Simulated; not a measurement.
Runs of the program on Sb. Symmetry: I4/mcm, No. 140, tetragonal system. Conventional cell: a = 8.060 Å, b = 8.060 Å, c = 4.051 Å, α = 90.00°, β = 90.00°, γ = 90.00°. Around Sb (site symmetry m2m) lie 7 Sb at 3.03 to 3.45 Å. This isn't the form of Sb at room conditions, which is rhombohedral.

| task | level | cell | cutoff (eV) | pressure (GPa) | V0 of scaled cells (Å³/atom) | B0 (GPa) | largest force (eV/Å) |
| --- | --- | --- | --- | --- | --- | --- | --- |
| relaxation of cell and atoms | PBEsol | relaxed to 10 GPa | - | 10.0 | - | - | - |
| equation of state | r2SCAN | as given | - | - | 33.34 | 50 | - |
| relaxation of cell and atoms | PBEsol | relaxed | - | 0.0 | - | - | - |
| relaxation of cell and atoms | PBEsol | relaxed to 20 GPa | - | 20.0 | - | - | - |
| relaxation of cell and atoms | PBEsol | relaxed to 5 GPa | - | 5.0 | - | - | - |
| relaxation of cell and atoms | PBEsol | relaxed to 30 GPa | - | 30.0 | - | - | - |
| band structure | PBEsol | as given | 190 | (b) | - | - | 0.04 |
| equation of state | LDA | as given | - | - | 31.77 | 55 | - |
| band structure | r2SCAN | as given | 190 | (c) | - | - | (a) |
| band structure | LDA | as given | 190 | -1.8 | - | - | 0.04 |

Alike in all rows: potentials or basis all-electron LAPW, scalar-relativistic; no spin polarisation; k mesh 7 × 7 × 7; smearing fermi-dirac 0.05 eV; basis error allowed 0.002 eV/atom.

Task: Fill in the values left out.

Result: (a) 0.07; (b) -0.7; (c) 0.7.

Caveats: the volume moved by over 15 % (some runs); the cell was scaled at fixed shape and fractional positions, which overstates the stiffness of a crystal with free parameters, most of all of layers and chains (some runs).

Wall time of the runs with 4 atoms in the input: LDA band structure, 40 s; PBEsol band structure, 40 s; r2SCAN band structure, 43 s; LDA equation of state, 2.1 min; r2SCAN equation of state, 2.4 min; PBEsol cell relaxation (5 runs), 58 s to 5.7 min each. They ran on 2 threads of Arm Neoverse V1 or Arm Neoverse V2. The times give a sense of scale, and aren't a controlled comparison. The hosts were shared, and the program was a development build.
